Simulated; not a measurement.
# TiAs (P6_3/mmc): reference runs

Reference runs on TiAs: the cell as given and a disturbed copy.

Everything below comes from runs of the program. Logs are shortened: lines on timing, memory, paths and dates and some standing lists are left out, and cuts for length are marked.

**1. Starting point**

Symmetry: P6_3/mmc, No. 194, hexagonal system. The conventional cell has a = 3.680 Å, b = 3.680 Å, c = 6.024 Å, α = 90.00°, β = 90.00°, γ = 120.00°. Around As (site symmetry -6m2) lie 6 Ti at 2.60 Å. Around Ti (site symmetry -3m) lie 6 As at 2.60 Å.

The cell is a database's computed one.

**2. Single point, PBE**

Input file input.yaml:

```yaml
crystal:
  lattice:
    - [3.6801875022, 0.0, 0.0]
    - [-1.8400937511, 3.1871358676, 0.0]
    - [0.0, 0.0, 6.02366704]
  atoms:
    - { symbol: As, position: [0.3333333333, 0.6666666667, 0.25] }
    - { symbol: As, position: [0.6666666667, 0.3333333333, 0.75] }
    - { symbol: Ti, position: [0.0, 0.0, 0.0] }
    - { symbol: Ti, position: [0.0, 0.0, 0.5] }
kpoints:
  mp_grid: { grid: [8, 8, 5] }
scf:
  occupations: { method: fermi_dirac, width: 0.05 }
hamiltonian:
  xc: pbe
  pseudopotentials: { kind: all_electron, lapw: { basis_error: 0.001 } }
output:
  forces: true
  stress: true
  eigenvalues: true
  populations: true
```

Potentials or basis: all-electron LAPW, scalar-relativistic.

Launch:

```console
> dft run input.yaml --threads 2 --pin off --max-ram 6144MiB --backend cpu --events-out ev --progress --plain --runs-dir out
```

Log:

```text
Warning: RAYON_NUM_THREADS=2 ignored (pool sized by the plan → 2); use --threads N
As: projections on atomic orbitals take those of the free atom 1s2 2s2 2p6 3s2 3p6 3d10 4s2 4p3, of charge +0.00 (hamiltonian.pseudopotentials.projection_atoms)
Ti: projections on atomic orbitals take those of the free atom 1s2 2s2 2p6 3s2 3p6 3d2 4s2, of charge +0.00 (hamiltonian.pseudopotentials.projection_atoms)
LAPW: plane waves up to 8.342 Å⁻¹, error target 1.0e-3 eV per atom; small_component_spin mean_spin; Ti in spheres of 1.307 Å, 12 of its electrons in bands, Dirac shells []; As in spheres of 1.297 Å, 23 of its electrons in bands, Dirac shells [] (how accurate: hamiltonian.pseudopotentials.lapw.basis_error, Limitations)
Engine: dft, x86_64-unknown-linux-gnu
Pseudopotentials: kind: all_electron
Pseudopotential: As, LAPW, valence charge 23, lapw/all_electron/scalar/gaussian/As, Koelling and Harmon's equation, gaussian nucleus
Pseudopotential: Ti, LAPW, valence charge 12, lapw/all_electron/scalar/gaussian/Ti, Koelling and Harmon's equation, gaussian nucleus
Functional definition: PBE
  parameter kappa = 0.804
  parameter beta = 0.06672455060314922
  exchange = pbe_x(kappa = kappa, mu = beta*pi^2/3)
  correlation = pbe_c(beta = beta)
Crystal: 4 atoms, lattice volume = 70.653 Å³
Basis set: ecut = 265.1335392886911 eV, 699 PW (Γ), exchange–correlation at level 2
Bands: 42, of which v1, the nominal top of the filled ones, is band 35 counted from 1 (34 counted from 0)
Symmetry: 24 space group operations
Space group: P63/mmc (ITA 194), of the structure as read, at distance tolerance 4.1e-5 Å
k-points: 30 of 320
Non-local potential: As, projectors of the file, none
Non-local potential: Ti, projectors of the file, none
Initial density: superposition of atomic densities (chi_scale 0.1, normalization cell, long waves kept (reshape's long-wave potential 0.00 eV rms))
Initial wavefunctions: plane waves of lowest kinetic energy (no species holds an atomic orbital)
Functional: x = pbe(κ = 0.804, μ = 0.2195149727645171), c = pbe(β = 0.06672455060314922)
iter 1 solved again at ethr=1.34e-3 eV; its pass at ethr=1.00e-1 eV (dr2=9.39e-1 eV) is discarded
SCF iter   1: F=—  HF=-169518.603615 eV  |F-HF|=—  |Δ(HF+E_count)|=         —  Δρ=3.17e-2  dr2=9.44e-1  ethr=1.34e-3  ⟨swp⟩=2.0  Hψ=8206  notcnv=0
preconditioner: auto → Kerker (q_TF=auto, 2.724 Å⁻¹)  [metal: Δε(μ)=0.016 eV  Ē_g=6.635 eV  σ=0.050 eV  W_gap=0.08  n_scr=22 (ndim 8)  ℏωp=18.7 eV  f_vac=0.000  D(μ)=4.25/eV (n_scr^D=36)]
SCF iter   2: F=—  HF=-169518.316402 eV  |F-HF|=—  |Δ(HF+E_count)|=   2.87e-1  Δρ=1.72e-2  dr2=3.46e-1  ethr=1.34e-3  ⟨swp⟩=3.0  Hψ=4048  notcnv=0
SCF iter   3: F=—  HF=-169518.228882 eV  |F-HF|=—  |Δ(HF+E_count)|=   8.75e-2  Δρ=1.50e-2  dr2=2.34e-1  ethr=4.94e-4  ⟨swp⟩=2.4  Hψ=3956  notcnv=0
SCF iter   4: F=—  HF=-169518.192629 eV  |F-HF|=—  |Δ(HF+E_count)|=   3.63e-2  Δρ=5.59e-3  dr2=3.77e-2  ethr=3.35e-4  ⟨swp⟩=2.0  Hψ=3877  notcnv=0
SCF iter   5: F=—  HF=-169518.181952 eV  |F-HF|=—  |Δ(HF+E_count)|=         —  Δρ=2.24e-3  dr2=6.12e-3  ethr=5.39e-5  ⟨swp⟩=2.0  Hψ=3775  notcnv=0
the basis was enlarged: its passes take 231.8 KiB over the memory plan, 2 of 2 planned eigensolver slots
iter 6 solved again at ethr=6.77e-7 eV; its pass at ethr=8.75e-6 eV (dr2=4.74e-4 eV) is discarded
SCF iter   6: F=—  HF=-169518.181264 eV  |F-HF|=—  |Δ(HF+E_count)|=   6.87e-4  Δρ=8.04e-4  dr2=4.74e-4  ethr=6.77e-7  ⟨swp⟩=2.0  Hψ=6376  notcnv=0
SCF iter   7: F=—  HF=-169518.181523 eV  |F-HF|=—  |Δ(HF+E_count)|=   2.59e-4  Δρ=2.60e-4  dr2=5.36e-5  ethr=6.77e-7  ⟨swp⟩=2.9  Hψ=3808  notcnv=0
SCF iter   8: F=—  HF=-169518.181554 eV  |F-HF|=—  |Δ(HF+E_count)|=   3.10e-5  Δρ=5.07e-5  dr2=2.61e-6  ethr=7.65e-8  ⟨swp⟩=3.0  Hψ=3941  notcnv=0
SCF iter   9: F=—  HF=-169518.181554 eV  |F-HF|=—  |Δ(HF+E_count)|=   9.69e-8  Δρ=2.34e-5  dr2=6.02e-7  ethr=3.73e-9  ⟨swp⟩=3.0  Hψ=3890  notcnv=0
SCF iter  10: F=—  HF=-169518.181554 eV  |F-HF|=—  |Δ(HF+E_count)|=   3.34e-8  Δρ=1.16e-5  dr2=1.66e-7  ethr=8.60e-10  ⟨swp⟩=2.0  Hψ=3746  notcnv=0
SCF iter  11: F=-169518.181554 eV  HF=-169518.181554 eV  |F-HF|=2.58e-8  |Δ(HF+E_count)|=   4.32e-8  Δρ=2.73e-6  dr2=6.99e-9  ethr=2.37e-10  ⟨swp⟩=2.9  Hψ=3813  notcnv=0
SCF 1 converged in 11 iterations: F = -169518.181554 eV  dr2 = 6.99e-9
SCF converged after 11 iterations
Free energy (F): -169518.181554 eV
Harris-Foulkes:  -169518.181554 eV  (|F-HF|=2.58e-8)
Internal energy: -169518.145972 eV  (E = F + TS)
E sigma→0 (E₀):  -169518.163763 eV
Entropy (-TS):   -0.035582 eV (-8.896 meV/atom)
Fermi energy:    13.941689 eV
--- Per-component energies (eV) ---
  E_band       = -2728.697273
  E_kinetic    = 172712.578661
  E_xc         = -6863.776124
  E_electrostatic = -335366.948509  (all electrons and nuclei)
  E_smearing   = -0.035582  (= −TS)
  E_closure    = 0.000000  (closes the sum)
  E_atoms      = -169491.759927  (free atoms, spherical and without spin; not in F)
  Σ components = -169518.181554   (vs F -169518.181554, Δ=0.00e0)
  Basis errors (estimates in eV, not in F): energy 2.9e-4 per atom: plane waves 2.5e-4 (1.4e-4 summed), levels above the bands 5.6e-29, relativity 2.3e-8, radial functions 4.2e-5, core shells 4.7e-7; eigenvalues (radial functions only) 1.3e-6; not estimated: angular momenta, meshes, grids; target (lapw.basis_error) 1.0e-3; muffin-tin radii Ti 1.307 Å, As 1.297 Å
--- Forces (eV/Å), atoms counted from 1 ---
  atom   1  As    -0.00000000     0.00000000     0.00000000
  atom   2  As     0.00000000    -0.00000000     0.00000000
  atom   3  Ti     0.00000000    -0.00000000     0.00000000
  atom   4  Ti     0.00000000    -0.00000000     0.00000000
  max |Σ_I F_I| component: 1.16e-18 eV/Å
--- Stress (GPa, compression-positive) ---
        0.482956      -0.000000       0.000000
        0.000000       0.482956       0.000000
        0.000000       0.000000       2.291967
  P = ⅓ Tr σ = 1.0860 GPa (10.860 kbar)
--- Band table (eV; the first three rows and the last of 30) ---
  k-point 0: bands = ["-171.0170", "-171.0170", "-114.3989", "-114.3989", "-114.3853", "-114.3853", "-114.3853", "-114.3853", "-43.4048", "-43.3769", "-21.4602", "-21.4602", "-21.4523", "-21.4523", "-21.4434", "-21.4434", "-21.4405", "-21.4393", "-21.4321", "-21.4321", "-19.7109", "-19.7109", "-19.6945", "-19.6807", "-19.6807", "-19.4182", "1.1199", "3.2137", "7.9552", "11.0504", "11.0504", "12.5714", "13.7260", "13.7260", "13.8698", "13.8698", "14.6979", "14.7396", "14.7396", "15.4404", "15.4404", "17.0050"]
  k-point 1: bands = ["-171.0170", "-171.0170", "-114.3989", "-114.3989", "-114.3853", "-114.3853", "-114.3853", "-114.3853", "-43.4022", "-43.3796", "-21.4600", "-21.4600", "-21.4543", "-21.4543", "-21.4410", "-21.4410", "-21.4403", "-21.4393", "-21.4326", "-21.4326", "-19.7080", "-19.7080", "-19.6836", "-19.6836", "-19.6687", "-19.4451", "1.2608", "2.9033", "8.4770", "11.1939", "11.1939", "12.2999", "13.1734", "13.1734", "13.8318", "13.8318", "14.4275", "14.8725", "14.8725", "15.9575", "15.9575", "16.3648"]
  k-point 2: bands = ["-171.0170", "-171.0170", "-114.3989", "-114.3989", "-114.3853", "-114.3853", "-114.3853", "-114.3853", "-43.3952", "-43.3866", "-21.4592", "-21.4592", "-21.4572", "-21.4572", "-21.4400", "-21.4396", "-21.4373", "-21.4373", "-21.4343", "-21.4343", "-19.7005", "-19.7005", "-19.6912", "-19.6912", "-19.6004", "-19.5150", "1.6651", "2.2670", "9.7189", "11.1915", "11.6172", "11.6172", "12.2967", "12.2967", "14.1270", "14.1270", "14.5348", "14.5348", "14.6014", "15.3806", "17.1066", "17.1066"]
  k-point 29: bands = ["-171.0170", "-171.0170", "-114.3989", "-114.3989", "-114.3853", "-114.3853", "-114.3853", "-114.3853", "-43.3905", "-43.3821", "-21.4642", "-21.4628", "-21.4578", "-21.4566", "-21.4363", "-21.4361", "-21.4349", "-21.4319", "-21.4306", "-21.4301", "-19.7598", "-19.7471", "-19.7367", "-19.7236", "-19.5747", "-19.4924", "3.2695", "3.2750", "9.0011", "9.1878", "10.1008", "10.6400", "11.2303", "11.2416", "14.0633", "14.1862", "14.8092", "15.1775", "15.3527", "15.5937", "15.8096", "16.2222"]
--- Löwdin populations: 4 sites ---
  site symbol       q [e]
     0     As     33.4929
     1     As     33.4929
     2     Ti     21.4096
     3     Ti     21.4096
  spilling = 0.001772 (of n_electrons = 110.000000)
```

Run time: 30 s. Hardware: 2 threads of Intel Xeon at 2.50GHz (Skylake/Cascade Lake), shared host; peak memory 0.45 GiB.

What came out:

* Free energy: -169518.1816 eV
* Pressure: 1.1 GPa
* Band gap on the k mesh: none (metal or under the smearing width)
* Loewdin charges: As -0.49; Ti +0.59 e

Stress tensor (GPa, compression positive):
```
0.48 0.00 0.00
0.00 0.48 0.00
0.00 0.00 2.29
```

**3. Equation of state, PBE**

Potentials or basis: all-electron LAPW, scalar-relativistic.

This step only gathers the single runs of the series.

Results:

```
Equilibrium volume                        : 17.82 Å³/atom
Bulk modulus at fixed shape and positions : 118 GPa
Pressure derivative of the bulk modulus   : 4.3
```

Energy against volume, from the lowest point:
| volume (Å³/atom) | energy (meV/atom) |
| --- | --- |
| 16.603 | 34.22 |
| 16.957 | 16.37 |
| 17.310 | 5.19 |
| 17.663 | 0.00 |
| 18.017 | 0.22 |
| 18.370 | 5.29 |
| 18.723 | 14.75 |

Caveat: the cell was scaled at fixed shape and fractional positions, which overstates the stiffness of a crystal with free parameters, most of all of layers and chains.

**4. Single point, PBE (atoms moved at random, drawn with an rms of 0.05 Å)**

Input file input.yaml:

```yaml
crystal:
  lattice:
    - [3.6801875022, 0.0, 0.0]
    - [-1.8400937511, 3.1871358676, 0.0]
    - [0.0, 0.0, 6.02366704]
  atoms:
    - { symbol: As, position: [0.345654, 0.669543, 0.24646] }
    - { symbol: As, position: [0.680481, 0.347918, 0.753199] }
    - { symbol: Ti, position: [-0.00874, -0.00692, -0.002476] }
    - { symbol: Ti, position: [0.003778, 0.006743, 0.482635] }
kpoints:
  mp_grid: { grid: [8, 8, 5] }
scf:
  occupations: { method: fermi_dirac, width: 0.05 }
hamiltonian:
  xc: pbe
  pseudopotentials: { kind: all_electron, lapw: { basis_error: 0.001 } }
output:
  forces: true
  stress: true
  eigenvalues: true
  populations: true
```

Launch:

```console
> dft run input.yaml --threads 2 --pin off --max-ram 6144MiB --backend cpu --events-out ev --progress --plain --runs-dir out
```

Wall time 4.5 min (2 threads of Intel Xeon at 2.50GHz (Skylake/Cascade Lake), shared host); peak memory 1 GiB.

Results (log left out):

```
Free energy            : -169518.0977 eV
Pressure               : 1.7 GPa
Largest force          : 0.987 eV/Å
Band gap on the k mesh : none (metal or under the smearing width)
Loewdin charges        : As -0.48, -0.51; Ti +0.58, +0.59 e
```

Forces in eV/Å, atoms in the order of the input:
```
As  -0.439 -0.052 -0.179
As  -0.192 -0.403 -0.651
Ti   0.417  0.474 -0.133
Ti   0.214 -0.020  0.963
```

Stress tensor (GPa, compression positive):
```
0.60 0.49 0.06
0.49 1.73 0.15
0.06 0.15 2.74
```

Levels at points of the mesh, in eV from the Fermi level:
```csv
k point,band 32,band 33,band 34,band 35,band 36,band 37,band 38,band 39
"(0.00, 0.00, 0.00)",-1.40,-0.27,-0.27,-0.14,-0.11,0.81,0.83,0.96
"(0.00, -0.50, 0.00)",-3.10,-2.90,-1.63,-1.32,0.57,1.04,1.07,1.27
"(-0.50, 0.00, 0.00)",-3.05,-2.93,-1.52,-1.45,0.59,1.04,1.06,1.29
"(-0.50, -0.50, 0.00)",-3.03,-2.95,-1.66,-1.30,0.62,1.02,1.07,1.30
```

**5. Summary**

| task | cell | cutoff (eV) | gap on the mesh (eV) | pressure (GPa) |
| --- | --- | --- | --- | --- |
| single point | as given | 265 | none | 1.1 |
| equation of state | as given | - | - | - |
| single point | atoms moved at random, drawn with an rms of 0.05 Å | 283 | none | 1.7 |

Alike in all rows: level PBE; potentials or basis all-electron LAPW, scalar-relativistic; no spin polarisation; k mesh 8 × 8 × 5; smearing fermi-dirac 0.05 eV; basis error allowed 0.001 eV/atom.

Caveats: the cell was scaled at fixed shape and fractional positions, which overstates the stiffness of a crystal with free parameters, most of all of layers and chains (some runs).

Compare energies only between runs with the same functional and basis.
